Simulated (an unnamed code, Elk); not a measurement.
InP: strain and displacement

```yaml
crystal:
  lattice:
    - [0.00000, 2.93050, 2.93050]
    - [2.93050, 0.00000, 2.93050]
    - [2.93050, 2.93050, 0.00000]
  atoms:
    - { symbol: In, position: [0.00000, 0.00000, 0.00000] }
    - { symbol: P, position: [0.75000, 0.75000, 0.75000] }
```

Atom numbers follow the list: In1, P2.

Conventional cell: a = 5.861 Å, b = 5.861 Å, c = 5.861 Å, α = 90.00°, β = 90.00°, γ = 90.00°. Around In (atom 1) lie 4 P at 2.54 Å. P (atom 2) has 4 In at 2.54 Å as nearest neighbours.

The cell is COD entry 1010146, as deposited and not checked against the literature; nothing was relaxed. It is an old determination, and later ones may differ.

No spin–orbit coupling, which matters for the heavy atoms here.

Method: DFT, PBE, all-electron APW+lo, Dirac cores, scalar-relativistic bands in Elk 11.2.3 with local patches.

The runs use a Γ-centred 10×10×10 k mesh, Fermi–Dirac smearing of 0.0816 eV, R·Kmax = 8 on the mean sphere radius, lmax = 10, no spin polarisation; Elk's stock basis has no local orbital for empty d or f shells, so empty levels can lie too high; the unnamed code's LAPW agrees with Elk's plain run of this crystal within 0.15 eV in the gap (where the two part, Elk's levels and gaps are left out).

x, y and z are the Cartesian axes of the cell as listed; fractional coordinates follow a strain, and an engineering shear is twice the off-diagonal strain component.

Vzz stands for the principal value of largest size of the field-gradient tensor, whatever its axis.

Spin–orbit coupling is left out, which moves gradients at and beside heavy atoms by some per cent and at worst by a factor of two.

With x and y strained by +1 %, z held: Vzz in 10²¹ V/m²: In1 0 → 0.38 (η = 0.00), P2 0 → -0.12 (η = 0.00); gap on the k mesh 0.70 → 0.57 eV.

With this change (x and y strained by -3 %, z held), what becomes of the field gradients and gap?

Vzz in 10²¹ V/m²: In1 0 → -1.18 (η = 0.00), P2 0 → 0.41 (η = 0.00); gap on the k mesh 0.70 → 0.98 eV.

With this change (atom 1 (In) moved by (0.0700, 0.0000, 0.0000) Å), what becomes of the field gradients and gap?

Vzz in 10²¹ V/m²: In1 0 → -3.84 (η = 0.89), P2 0 → -0.31 (η = 0.90); gap on the k mesh 0.70 → 0.59 eV.

Wall times with 2 atoms in the input: unnamed code, 30 s, on one thread of Arm Neoverse N1 (where recorded). The times give a sense of scale. Some hosts were shared, and the unnamed code was a development build.
